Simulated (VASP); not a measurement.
# K (P-1) in VASP: a series of runs

The runs below take K through single point, with PBE, PBE0.

All numbers are computed with VASP 6.6.1; they aren't measurements. Logs are shortened: lines on timing, memory, paths and dates and some standing lists are left out, and cuts for length are marked.

### 1 Starting point

The typed cell holds 1 atom: a = 4.777 Å, b = 4.713 Å, c = 4.916 Å, α = 60.68°, β = 58.43°, γ = 60.65°.

This isn't the form of K at room conditions, which is bcc.

### 2 Single point, PBE

The input, INCAR:

```
ALGO = Fast
EDIFF = 1E-6
ENCUT = 520
GGA = PE
ISIF = 2
ISMEAR = -1
LASPH = True
LCHARG = False
LREAL = False
LWAVE = False
NBANDS = 10
NELM = 100
PREC = Accurate
SIGMA = 0.05
```

The input, KPOINTS:

```
k-points
0
Gamma
  5 5 5
```

The input, POSCAR:

```
K
1.0
    0.0372390000      3.4688320000      3.2843240000
    3.3558710000      0.0120580000      3.3095050000
    3.4062990000      3.5444410000     -0.0383700000
K
1
Direct
   -0.0037510000      0.0032410000      0.0026430000
```

Potentials or basis: VASP PAW PBE potentials, release 64 (K_sv).

On the command line:

```sh
$ cat potpaw_PBE.64/K_sv/POTCAR > POTCAR
$ mpirun -np 1 vasp_std > vasp.out
```

OUTCAR:

```text
EDIFF = 1E-6
   ENCUT = 520
   GGA = PE
   ISIF = 2
   ISMEAR = -1
   LASPH = True
   LREAL = False
   NELM = 100
   PREC = Accurate

 ion  position               nearest neighbor table
   1  0.996  0.003  0.003-

  LATTYP: Found a triclinic cell.
 ALAT       =     4.7132620242
 B/A-ratio  =     1.4072030265
 C/A-ratio  =     1.0167050672
 COS(alpha) =     0.0107893335
 COS(beta)  =     0.4949342868
 COS(gamma) =     0.7006947006

  Lattice vectors:

 A1 = (   3.3558710000,   0.0120580000,   3.3095050000)
 A2 = (  -0.0131890000,  -0.0635510000,   6.6321990000)
 A3 = (   3.3186320000,  -3.4567740000,   0.0251810000)

Analysis of symmetry for initial positions (statically):
=====================================================================
 Subroutine PRICEL returns:
 Original cell was already a primitive cell.

 Routine SETGRP: Setting up the symmetry group for a
 triclinic supercell.

 Subroutine GETGRP returns: Found  2 space group operations
 (whereof  1 operations were pure point group operations)
 out of a pool of  2 trial point group operations.

The static configuration has the point symmetry C_1 .
 The point group associated with its full space group is S_2 .

Analysis of symmetry for dynamics (positions and initial velocities):
=====================================================================
 Subroutine PRICEL returns:
 Original cell was already a primitive cell.

 Routine SETGRP: Setting up the symmetry group for a
 triclinic supercell.

 Subroutine GETGRP returns: Found  2 space group operations
 (whereof  1 operations were pure point group operations)
 out of a pool of  2 trial point group operations.

The dynamic configuration has the point symmetry C_1 .
 The point group associated with its full space group is S_2 .

 Subroutine INISYM returns: Found  2 space group operations
 (whereof  1 operations are pure point group operations),
 and found     1 'primitive' translations

----------------------------------------------------------------------------------------

                                     Primitive cell

  volume of cell :      78.0456

  direct lattice vectors                    reciprocal lattice vectors
     0.037239000  3.468832000  3.284324000    -0.150307028  0.146093089  0.151880540
     3.355871000  0.012058000  3.309505000     0.150862906 -0.143362508  0.149705837
     3.406299000  3.544441000 -0.038370000     0.146587494  0.139642974 -0.149149959

  length of vectors
     4.777129507  4.713262024  4.916035714     0.258849554  0.256367437  0.251463245

  position of ions in fractional coordinates (direct lattice)
     0.996249000  0.003241000  0.002643000

  ion indices of the primitive-cell ions
   primitive index   ion index
                 1           1

----------------------------------------------------------------------------------------

 KPOINTS: k-points

Automatic generation of k-mesh.
 Grid dimensions read from file:
 generate k-points for:    5    5    5

 Generating k-lattice:

  Cartesian coordinates                     Fractional coordinates (reciprocal lattice)
    -0.030061406  0.029218618  0.030376108     0.200000000  0.000000000 -0.000000000
     0.030172581 -0.028672502  0.029941167     0.000000000  0.200000000 -0.000000000
     0.029317499  0.027928595 -0.029829992     0.000000000 -0.000000000  0.200000000

  Length of vectors
     0.051769911  0.051273487  0.050292649

  Shift w.r.t. Gamma in fractional coordinates (k-lattice)
     0.000000000  0.000000000  0.000000000

 Subroutine IBZKPT returns following result:
 ===========================================

 Found     63 irreducible k-points:

 Following reciprocal coordinates:
            Coordinates               Weight
  0.000000  0.000000  0.000000      1.000000
  0.200000 -0.000000 -0.000000      2.000000
  0.400000  0.000000 -0.000000      2.000000
  0.000000  0.200000  0.000000      2.000000
  0.200000  0.200000  0.000000      2.000000
  0.400000  0.200000  0.000000      2.000000
[... 16 lines left out ...]
 -0.200000  0.200000  0.200000      2.000000
  0.000000  0.400000  0.200000      2.000000
 [... further k-points ...]
   k-points           NKPTS =     63   k-points in BZ     NKDIM =     63   number of bands    NBANDS=     10
   number of dos      NEDOS =    301   number of ions     NIONS =      1
   total plane-waves  NPLWV =  51840
   dimension x,y,z NGX =    36 NGY =   36 NGZ =   40
   dimension x,y,z NGXF=    72 NGYF=   72 NGZF=   80
   ions per type =               1
   NGX,Y,Z   is equivalent  to a cutoff of  12.53, 12.70, 13.53 a.u.
   NGXF,Y,Z  is equivalent  to a cutoff of  25.06, 25.40, 27.05 a.u.
 SYSTEM =  unknown system
   PREC   = accura    normal or accurate (medium, high low for compatibility)
   ISTART =      0    job   : 0-new  1-cont  2-samecut
   ICHARG =      2    charge: 1-file 2-atom 10-const
   ISPIN  =      1    spin polarized calculation?
   LNONCOLLINEAR =      F non collinear calculations
   LSORBIT =      F    spin-orbit coupling
   LASPH  =      T    aspherical Exc in radial PAW
   ENCUT  =  520.0 eV  38.22 Ry    6.18 a.u.   8.88  8.76  9.14*2*pi/ulx,y,z
   NELM   =    100;   NELMIN=  2; NELMDL= -5     # of ELM steps
   EDIFF  = 0.1E-05   stopping-criterion for ELM
   LREAL  =      F    real-space projection
   EDIFFG = 0.1E-04   stopping-criterion for IOM
   NSW    =      0    number of steps for IOM
   IBRION =     -1    ionic relax: 0-MD 1-quasi-New 2-CG
   NFREE  =      0    steps in history (QN), initial steepest desc. (CG)
   ISIF   =      2    stress and relaxation
   ISYM   =      2    0-nonsym 1-usesym 2-fastsym
   POTIM  = 0.5000    time-step for ionic-motion
   TEBEG  =    0.0;   TEEND  =   0.0 temperature during run
   PSTRESS=    0.0 pullay stress
   NELECT =       9.0000    total number of electrons
   NUPDOWN=      -1.0000    fix difference up-down
   EMIN   =  10.00;   EMAX   =-10.00  energy-range for DOS
   EFERMI =   0.00;   METHOD = LEGACY
   ISMEAR =    -1;   SIGMA  =   0.05  broadening in eV -4-tet -1-fermi 0-gaus
   EFERMI_NEDOS =   21; number of points for ismear=-14 and -15
   IALGO  =     68    algorithm
   IMIX   =      4    mixing-type and parameters
     AMIX     =   0.40;   BMIX     =  1.00
     AMIX_MAG =   1.60;   BMIX_MAG =  1.00
  volume/ion in A,a.u.               =      78.05       526.68
  Fermi-wavevector in a.u.,A,eV,Ry     =   0.796843  1.505815  8.639140  0.634959
  Thomas-Fermi vector in A             =   1.903445
   LORBIT       =      0    0 simple, 1 ext, 2 COOP (PROOUT), +10 PAW based schemes
   GGA     = PE    functional components
   LHFCALC =     F    Hartree Fock is set to
   AEXX    =    0.0000 exact exchange contribution
   IVDW    =     0    specifies the selected vdW correction
   LEPSILON=     F    determine dielectric tensor
   LRPA    =     F    only Hartree local field effects (RPA)
 non-spin polarized calculation
 RMM-DIIS sequential band-by-band and
  energy-cutoff  :      520.00
  volume of cell :       78.05
 maximum number of plane-waves:      2117
   NGX = 17   NGY = 17   NGZ = 19

 number of electron       9.0000000 magnetization

 Free energy of the ion-electron system (eV)
  ---------------------------------------------------
  ext. energy  EPLUGINS =         0.00000000
  ---------------------------------------------------
  free energy    TOTEN  =        -1.07389506 eV

  energy without entropy =       -1.07118714  energy(sigma->0) =       -1.07254110

 E-fermi :  -0.1182     XC(G=0):  -5.5100

 val. band max:       -0.1186499447   @ k =   0.0000   0.4000   0.4000
 cond. band min:      -0.0649913857   @ k =   0.4000   0.4000   0.0000
 fundamental gap:      0.0536585590
 Fermi energy:        -0.1182389822

 k-point     1 :       0.0000    0.0000    0.0000
  band No.  band energies     occupation
      1     -32.4146      2.00000
      2     -15.8683      2.00000
      3     -15.8681      2.00000
      4     -15.8680      2.00000
      5      -2.3198      2.00000
      6       3.7495      0.00000
      7       3.9745      0.00000
      8       4.0082      0.00000
      9       4.9426      0.00000
     10       5.2616      0.00000

 k-point     2 :       0.2000   -0.0000   -0.0000
  band No.  band energies     occupation
      1     -32.4135      2.00000
      2     -15.8876      2.00000
      3     -15.8718      2.00000
      4     -15.8704      2.00000
      5      -1.8659      2.00000
      6       2.9571      0.00000
      7       3.8086      0.00000
      8       4.1165      0.00000
      9       4.7525      0.00000
     10       4.9847      0.00000

 k-point     3 :       0.4000    0.0000   -0.0000
  band No.  band energies     occupation
      1     -32.4118      2.00000
      2     -15.9189      2.00000
      3     -15.8774      2.00000
      4     -15.8743      2.00000
      5      -0.6093      1.99989
      6       1.1666      0.00000
      7       3.5227      0.00000
      8       3.9028      0.00000
      9       5.4701      0.00000
     10       5.5950      0.00000

 k-point     4 :       0.0000    0.2000    0.0000
  band No.  band energies     occupation
      1     -32.4136      2.00000
      2     -15.8871      2.00000
      3     -15.8715      2.00000
      4     -15.8701      2.00000
      5      -1.8747      2.00000
      6       2.8961      0.00000
      7       3.8385      0.00000
      8       4.1294      0.00000
      9       4.7981      0.00000
     10       4.9968      0.00000
[... 222 lines left out ...]
 k-point    22 :      -0.4000    0.2000    0.2000
  band No.  band energies     occupation
      1     -32.4112      2.00000
      2     -15.9170      2.00000
      3     -15.8890      2.00000
      4     -15.8797      2.00000
      5       0.2541      0.00117
      6       0.8545      0.00000
      7       2.6300      0.00000
      8       3.7899      0.00000
      9       4.7879      0.00000
     10       5.4906      0.00000

 k-point    23 :      -0.2000    0.2000    0.2000
  band No.  band energies     occupation
      1     -32.4118      2.00000
      2     -15.9099      2.00000
      3     -15.8823      2.00000
      4     -15.8803      2.00000
      5      -0.7339      1.99999
      6       1.9306      0.00000
      7       2.9569      0.00000
      8       3.8587      0.00000
      9       4.4840      0.00000
     10       5.7132      0.00000

 k-point    24 :       0.0000    0.4000    0.2000
  band No.  band energies     occupation
      1     -32.4118      2.00000
      2     -15.9108      2.00000
      3     -15.8813      2.00000
      4     -15.8796      2.00000
      5      -0.7380      1.99999
      6       1.8565      0.00000
      7       2.9702      0.00000
      8       4.0065      0.00000
      9       4.3979      0.00000
     10       5.9448      0.00000

 [... further k-points ...]

------------------------ aborting loop because EDIFF is reached ----------------------------------------

  FORCE on cell =-STRESS in cart. coord.  units (eV):
  Direction    XX          YY          ZZ          XY          YZ          ZX
  --------------------------------------------------------------------------------------
  -------------------------------------------------------------------------------------
  Total       -0.0906250     -0.1138341     -0.1012783     -0.0447189      0.0340319      0.0086798
  in kB       -1.8604162     -2.3368682     -2.0791152     -0.9180223      0.6986313      0.1781843
  external PRESSURE =      -2.0921332 kB  Pullay stress =       0.0000000 kB

 VOLUME and BASIS-vectors are now :
 -----------------------------------------------------------------------------
  energy-cutoff  :      520.00
  volume of cell :       78.05
      direct lattice vectors                 reciprocal lattice vectors
     0.037239000  3.468832000  3.284324000    -0.150307028  0.146093089  0.151880540
     3.355871000  0.012058000  3.309505000     0.150862906 -0.143362508  0.149705837
     3.406299000  3.544441000 -0.038370000     0.146587494  0.139642974 -0.149149959

 POSITION                                       TOTAL-FORCE (eV/Angst)
 -----------------------------------------------------------------------------------
      0.05698      3.46523      3.28263         0.000000      0.000000      0.000000
 -----------------------------------------------------------------------------------
    total drift:                               -0.000001      0.000004      0.000001

  FREE ENERGIE OF THE ION-ELECTRON SYSTEM (eV)
  ---------------------------------------------------
  free  energy   TOTEN  =        -1.0738950614 eV

  energy  without entropy=       -1.0711871361  energy(sigma->0) =       -1.07254110
```

Run time: 30 s. Hardware: 1 thread of Intel Xeon Platinum 8488C (Sapphire Rapids), shared host; peak memory 0.23 GiB.

Results:

```
Free energy            : -1.0739 eV
Pressure               : -0.2 GPa
Band gap on the k mesh : none (metal or under the smearing width)
```

### 3 Single point, PBE0

The input, POSCAR:

```
K
1.0
    0.0000000000      3.3918728180      3.3918728180
    3.3918728180      0.0000000000      3.3918728180
    3.3918728180      3.3918728180      0.0000000000
K
1
Direct
    0.0000000000      0.0000000000      0.0000000000
```

The input, INCAR.step1:

```
SYSTEM = K
ALGO = Normal ; EDIFF = 1E-5
ENCUT = 520 ; GGA = PE
ISIF = 2 ; ISMEAR = 0
LASPH = .True. ; LCHARG = .False.
LREAL = .False. ; LWAVE = .True.
NBANDS = 10 ; NELM = 100
PREC = Accurate ; SIGMA = 0.1
```

The input, INCAR.step2:

```
SYSTEM = K
AEXX = 0.25 ; ALGO = Normal
EDIFF = 1E-7 ; ENCUT = 520
GGA = PE ; HFRCUT = -1
ISIF = 2 ; ISMEAR = 0
ISTART = 1 ; LASPH = .True.
LCHARG = .False. ; LHFCALC = .True.
LREAL = .False. ; LWAVE = .False.
NBANDS = 10 ; NELM = 100
PREC = Accurate ; PRECFOCK = Normal
SIGMA = 0.1
```

The input, KPOINTS:

```
k-points
0
Gamma
  4 4 4
  0 0 0
```

Potentials or basis: VASP PAW PBE potentials, release 64 (K_sv).

On the command line:

```sh
$ cat potpaw_PBE.64/K_sv/POTCAR > POTCAR
$ cp INCAR.step1 INCAR
$ mpirun -np 1 vasp_std > vasp.out
$ cp INCAR.step2 INCAR
$ mpirun -np 1 vasp_std > vasp.out
```

OUTCAR:

```text
SYSTEM = K
   AEXX = 0.25
   EDIFF = 1E-7
   ENCUT = 520
   GGA = PE
   ISIF = 2
   ISMEAR = 0
   ISTART = 1
   LASPH = .True.
   LHFCALC = .True.
   LREAL = .False.
   NELM = 100
   PREC = Accurate
   PRECFOCK = Normal

 ion  position               nearest neighbor table
   1  0.000  0.000  0.000-

  LATTYP: Found a face centered cubic cell.
 ALAT       =     6.7837456360

  Lattice vectors:

 A1 = (   0.0000000000,   3.3918728180,   3.3918728180)
 A2 = (   3.3918728180,   0.0000000000,   3.3918728180)
 A3 = (   3.3918728180,   3.3918728180,   0.0000000000)

Analysis of symmetry for initial positions (statically):
=====================================================================
 Subroutine PRICEL returns:
 Original cell was already a primitive cell.

 Routine SETGRP: Setting up the symmetry group for a
 face centered cubic supercell.

 Subroutine GETGRP returns: Found 48 space group operations
 (whereof 48 operations were pure point group operations)
 out of a pool of 48 trial point group operations.

The static configuration has the point symmetry O_h .
[... 154 lines left out ...]
 cond. band min:       0.1962917942   @ k =   0.5000   0.2500   0.0000
 fundamental gap:      0.9912490207
 Fermi energy:         0.1388593217

 k-point     1 :       0.0000    0.0000    0.0000
  band No.  band energies     occupation
      1     -35.8490      2.00000
      2     -17.9263      2.00000
      3     -17.9263      2.00000
      4     -17.9263      2.00000
      5      -2.9766      2.00000
      6       4.9221      0.00000
      7       4.9221      0.00000
      8       4.9221      0.00000
      9       6.3012      0.00000
     10       6.3012      0.00000
[... 79 lines left out ...]
 k-point     8 :      -0.2500    0.5000    0.2500
  band No.  band energies     occupation
      1     -35.8463      2.00000
      2     -17.9627      2.00000
      3     -17.9627      2.00000
      4     -17.9471      2.00000
      5       1.7267      0.00000
      6       1.9968      0.00000
      7       1.9968      0.00000
      8       3.2634      0.00000
      9       6.6356      0.00000
     10       6.6373      0.00000

------------------------ aborting loop because EDIFF is reached ----------------------------------------

  FORCE on cell =-STRESS in cart. coord.  units (eV):
  Direction    XX          YY          ZZ          XY          YZ          ZX
  --------------------------------------------------------------------------------------
  -------------------------------------------------------------------------------------
  Total       -0.0381864     -0.0381864     -0.0381864     -0.0000000     -0.0000000      0.0000000
  in kB       -0.7839181     -0.7839181     -0.7839181     -0.0000000     -0.0000000      0.0000000
  external PRESSURE =      -0.7839181 kB  Pullay stress =       0.0000000 kB

 VOLUME and BASIS-vectors are now :
 -----------------------------------------------------------------------------
  energy-cutoff  :      520.00
  volume of cell :       78.05
      direct lattice vectors                 reciprocal lattice vectors
     0.000000000  3.391872818  3.391872818    -0.147411188  0.147411188  0.147411188
     3.391872818  0.000000000  3.391872818     0.147411188 -0.147411188  0.147411188
     3.391872818  3.391872818  0.000000000     0.147411188  0.147411188 -0.147411188

 POSITION                                       TOTAL-FORCE (eV/Angst)
 -----------------------------------------------------------------------------------
      0.00000      0.00000      0.00000        -0.000000     -0.000000      0.000000
 -----------------------------------------------------------------------------------
    total drift:                                0.000000      0.000000      0.000000

  FREE ENERGIE OF THE ION-ELECTRON SYSTEM (eV)
  ---------------------------------------------------
  free  energy   TOTEN  =        -1.1782796712 eV

  energy  without entropy=       -1.1630670233  energy(sigma->0) =       -1.17067335
```

Wall time 2.8 min (1 thread of Intel Xeon Platinum 8488C (Sapphire Rapids), shared host); peak memory 0.21 GiB.

Results:

```
Free energy            : -1.1783 eV
Pressure               : -0.1 GPa
Band gap on the k mesh : none (metal or under the smearing width)
```

Levels at points of the mesh, in eV from the Fermi level:
```csv
k point,band 1,band 2,band 3,band 4,band 5,band 6,band 7,band 8,band 9
"(0.00, 0.00, 0.00)",-35.99,-18.07,-18.07,-18.07,-3.12,4.78,4.78,4.78,6.16
"(0.50, 0.00, 0.00)",-35.99,-18.12,-18.07,-18.07,0.39,0.48,4.51,4.51,6.69
"(0.50, 0.50, 0.00)",-35.98,-18.12,-18.08,-18.08,1.12,1.45,2.77,5.07,5.07
```

Caveat: the k mesh is coarse (spacing up to 0.40 Å⁻¹), so the values aren't converged, least of all with exact exchange; the PAW data sets were made with another functional, which shifts forces and pressure a little.
